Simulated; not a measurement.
**Calculated gradients and hyperfine constants around a point defect for AlH3 with Mn replacing Al**

Defect: Mn replacing Al, cell charge +1, 48 atoms; a supercell of AlH3 (space group Pnnm) built from a COD entry, with all atoms left at the host's positions.

```cif
data_MnAl11H36
_symmetry_space_group_name_H-M 'C2/m'
_symmetry_Int_Tables_number 12
_cell_length_a 10.7612
_cell_length_b 11.5502
_cell_length_c 9.1134
_cell_angle_alpha 90.000
_cell_angle_beta 126.186
_cell_angle_gamma 90.000
loop_
_atom_site_label
_atom_site_type_symbol
_atom_site_symmetry_multiplicity
_atom_site_Wyckoff_symbol
_atom_site_fract_x
_atom_site_fract_y
_atom_site_fract_z
Mn Mn 2 a 0.5000 0.5000 0.0000
Al2 Al 2 b 0.5000 0.0000 0.0000
Al3 Al 4 h 0.0000 0.7500 0.5000
Al5 Al 8 j 0.5639 0.2500 0.9151
Al9 Al 4 i 0.1487 0.5000 0.5849
Al10 Al 4 i 0.1487 0.0000 0.5849
H13 H 4 i 0.2500 0.5000 0.5000
H15 H 4 e 0.7500 0.2500 0.0000
H17 H 8 j 0.5800 0.0956 0.9223
H18 H 8 j 0.0800 0.0956 0.9223
H21 H 8 j 0.1578 0.6544 0.5777
H22 H 8 j 0.1578 0.1544 0.5777
H33 H 8 j 0.8881 0.2500 0.8698
H37 H 4 i 0.0183 0.5000 0.6302
H38 H 4 i 0.0183 0.0000 0.6302
H41 H 8 j 0.5488 0.2500 0.7225
H45 H 4 i 0.3262 0.5000 0.7775
H46 H 4 i 0.3262 0.0000 0.7775
```

One atom of each set is listed; the run and its k-mesh use a cell of 48 atoms with edges of 9.35, 7.89, 9.11 Å.

All values are calculated (DFT, PBE, plane waves and PAW, scalar-relativistic, collinear spin, 420 eV cutoff, Γ-centred 3×3×3 k-points, Fermi–Dirac smearing 0.01 eV, cell charge +1), not measured. Start moments as typed (μB): 3 on each Mn, none on the rest.

C_Q = eQV_zz/h, which is 24.18 MHz for Q = 1 b and V_zz = 10²¹ V/m²; η = (V_xx − V_yy)/V_zz.

Moments used: Q(55Mn) = 330.0 mb; Q(2H) = 2.858 mb; Q(27Al) = 146.6 mb.

A_iso = (2μ₀/3) g_e μB g_N μN ρ_s(0)/(2S h), the Fermi-contact part, from the all-electron spin density at the nucleus; none is given for heavy atoms that carry spin.

The last gradient column comes from a run on the pure host: its own cell of 24 atoms at the same lattice, PBE, 5×4×5 k-points, atoms as given. Small differences can come from the two k-meshes. The host run has forces up to 0.8 eV/Å, so its positions are off equilibrium and its gradients hang on them.

Q: List the sites by distance from the defect with their parameters.

A: The cell carries 3 unpaired electrons (S = 3/2).

```json
{"site": "Mn", "atoms alike": "1", "distance (Å)": "0.00", "to the next image (Å)": "7.89", "V_zz (10²¹ V/m²)": "-1.03", "η": "0.13", "C_Q (MHz)": "-8.22", "V_zz (η) in the pure host": "Al -0.68 (0.65)", "m (μB)": "2.64", "A_iso (MHz)": "-83.2 (55Mn)"}
{"site": "H45", "atoms alike": "2", "distance (Å)": "1.77", "to the next image (Å)": "7.41", "V_zz (10²¹ V/m²)": "1.49", "η": "0.00", "C_Q (MHz)": "0.103", "V_zz (η) in the pure host": "1.51 (0.01)", "m (μB)": "-0.04", "A_iso (MHz)": "-40.9 (1H)"}
{"site": "H18", "atoms alike": "4", "distance (Å)": "1.78", "to the next image (Å)": "6.24", "V_zz (10²¹ V/m²)": "0.83", "η": "0.33", "C_Q (MHz)": "0.057", "V_zz (η) in the pure host": "0.84 (0.33)", "m (μB)": "-0.04", "A_iso (MHz)": "-43.5 (1H)"}
{"site": "H33", "atoms alike": "4", "distance (Å)": "3.08", "to the next image (Å)": "5.75", "V_zz (10²¹ V/m²)": "-0.74", "η": "0.93", "C_Q (MHz)": "-0.051", "V_zz (η) in the pure host": "-0.74 (0.90)", "m (μB)": "0.01", "A_iso (MHz)": "6.4 (1H)"}
{"site": "Al5", "atoms alike": "4", "distance (Å)": "3.17", "to the next image (Å)": "5.17", "V_zz (10²¹ V/m²)": "1.92", "η": "0.87", "C_Q (MHz)": "6.82", "V_zz (η) in the pure host": "-1.67 (0.75)", "m (μB)": "0.00", "A_iso (MHz)": "0.1 (27Al)"}
{"site": "Al9", "atoms alike": "2", "distance (Å)": "3.42", "to the next image (Å)": "5.76", "V_zz (10²¹ V/m²)": "-1.94", "η": "0.05", "C_Q (MHz)": "-6.87", "V_zz (η) in the pure host": "-1.67 (0.75)", "m (μB)": "0.00", "A_iso (MHz)": "6.0 (27Al)"}
{"site": "H38", "atoms alike": "2", "distance (Å)": "3.49", "to the next image (Å)": "5.63", "V_zz (10²¹ V/m²)": "-0.74", "η": "0.89", "C_Q (MHz)": "-0.051", "V_zz (η) in the pure host": "-0.74 (0.90)", "m (μB)": "0.00", "A_iso (MHz)": "-2.2 (1H)"}
{"site": "H13", "atoms alike": "2", "distance (Å)": "3.68", "to the next image (Å)": "6.52", "V_zz (10²¹ V/m²)": "1.78", "η": "0.00", "C_Q (MHz)": "0.123", "V_zz (η) in the pure host": "1.77 (0.00)", "m (μB)": "-0.01", "A_iso (MHz)": "-8.6 (1H)"}
{"site": "H21", "atoms alike": "4", "distance (Å)": "3.85", "to the next image (Å)": "6.00", "V_zz (10²¹ V/m²)": "0.85", "η": "0.33", "C_Q (MHz)": "0.059", "V_zz (η) in the pure host": "0.84 (0.33)", "m (μB)": "0.00", "A_iso (MHz)": "-2.7 (1H)"}
{"site": "H46", "atoms alike": "2", "distance (Å)": "4.98", "to the next image (Å)": "5.76", "V_zz (10²¹ V/m²)": "1.52", "η": "0.01", "C_Q (MHz)": "0.105", "V_zz (η) in the pure host": "1.51 (0.01)", "m (μB)": "0.00", "A_iso (MHz)": "-1.9 (1H)"}
{"site": "Al3", "atoms alike": "2", "distance (Å)": "5.39", "to the next image (Å)": "5.39", "V_zz (10²¹ V/m²)": "0.79", "η": "0.98", "C_Q (MHz)": "2.80", "V_zz (η) in the pure host": "-0.68 (0.65)", "m (μB)": "0.00", "A_iso (MHz)": "0.5 (27Al)"}
```

The nearest sites are listed, then the nearest (where missing) and the farthest of each element: 11 of 18 sites, with |V_zz| up to 1.78 on the others.

Against the pure host, among the host's own atoms, the gradient tensor moves most on Al9 at 3.42 Å, by 0.86 along its most changed direction (V_zz from -1.67 to -1.94); on Al3, the farthest listed (5.39 Å), it moves by 0.23. On Al5 and Al3 the largest value lies along another axis than in the host, so the two V_zz can't be compared directly.

The impurity has 6 H at 1.77–1.78 Å.

The defect repeats with the cell of 48 atoms, so it feels its images. Al3 lies about as near to a second image as to the first, so V_zz and η there (zeros too) aren't those beside a lone defect. A uniform background compensates the cell's charge. With a gap of 0.5 eV on this mesh, small gradients can still move by 0.1 × 10²¹ V/m² or more as the k-mesh gets denser. The neighbours have not yet relaxed around the defect (largest force 1.6 eV/Å), and relaxing can change the values around it severalfold. Where η is near 1 the sign of V_zz means little. Semilocal functionals spread defect spins too far and underestimate core polarisation. Measured constants also hold orbital terms, which on transition-metal ions can be as large as the contact part and opposite in sign. On Mn A_iso is a small difference of large parts, and can be wrong severalfold and even in sign.

The run took 2 min of wall time (2 min of CPU time) and 1.2 GiB at its peak, on 1 thread of Arm Neoverse V2 (aarch64; 8 cores open to the job, memory cap 3.0 GiB, no GPU), a shared host with a load of 0.3 a core.
